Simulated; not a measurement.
Crystal: NiS (Millerite).

```
Ni S
1.0
     4.80950    2.77677    1.04997
    -4.80950    2.77677    1.04997
     0.00000   -5.55353    1.04997
Ni S
3 3
Direct
  0.26362 0.00019 0.00019
  0.00019 0.00019 0.26362
  0.00019 0.26362 0.00019
  0.39160 0.72880 0.72880
  0.72880 0.72880 0.39160
  0.72880 0.39160 0.72880
```

```yaml
Program: an electronic-structure code
Task: relaxation of cell and atoms
Functional: BLYP
Dispersion: D4
Potentials_or_basis: built-in PAW
Cutoff: "420 eV (not typed: the program's choice for these potentials)"
k_mesh: 9 × 9 × 9
Occupations: fermi-dirac, width 0.05 eV
Spin: collinear spin, ferromagnetic start
Starting_moments: "[1.0, 1.0, 1.0, 0.0, 0.0, 0.0] μB"
```

At the start: volume 14.02 Å³/atom.

Where does the relaxation end?

It ends after 6 steps and the volume is 13.83 Å³/atom (-1.4 %); space group R3m (No. 160, to 0.05 Å); moment 0.00 μB per cell.

The path:
| step | energy change (eV) | largest force (eV/Å) | volume (Å³) |
| --- | --- | --- | --- |
| 1 | 0.0000 | 0.3191 | 84.13 |
| 2 | -0.0115 | 0.1814 | 83.61 |
| 3 | -0.0171 | 0.0480 | 82.85 |
| 4 | -0.0174 | 0.0032 | 83.02 |
| 5 | -0.0174 | 0.0020 | 82.99 |
| 6 | -0.0172 | 0.0020 | 82.99 |

Final structure:
```
Ni S
1.0
     4.77548    2.75712    1.05053
    -4.77548    2.75712    1.05053
     0.00000   -5.51424    1.05053
Ni S
3 3
Cartesian
  1.2757 0.7365 0.2816
  0.0000 -1.4730 0.2816
  -1.2757 0.7365 0.2816
  -1.6132 -0.9314 1.9384
  0.0000 1.8628 1.9384
  1.6132 -0.9314 1.9384
```

Caveat: the plane-wave basis is chosen anew once the cell has moved, so the energies of steps on either side of that aren't comparable; pairwise dispersion overbinds metals, which lowers pressure and volume; the PAW data sets come from PBE, with cores solved anew for the run's functional, which leaves a small shift of forces and pressure; the starting moments weren't kept.

The BLYP+D4 cell relaxation behind this (6 atoms in its input) took 3.4 min (wall time) on 2 threads of Intel Xeon Platinum 8259CL (Skylake/Cascade Lake), with a peak memory of 0.8 GiB. Command: `dft run input.yaml --threads 2 --pin off --max-ram 5632MiB --backend cpu --events-out ev --progress --plain --runs-dir out`. The host was shared with other jobs. The program was a development build.
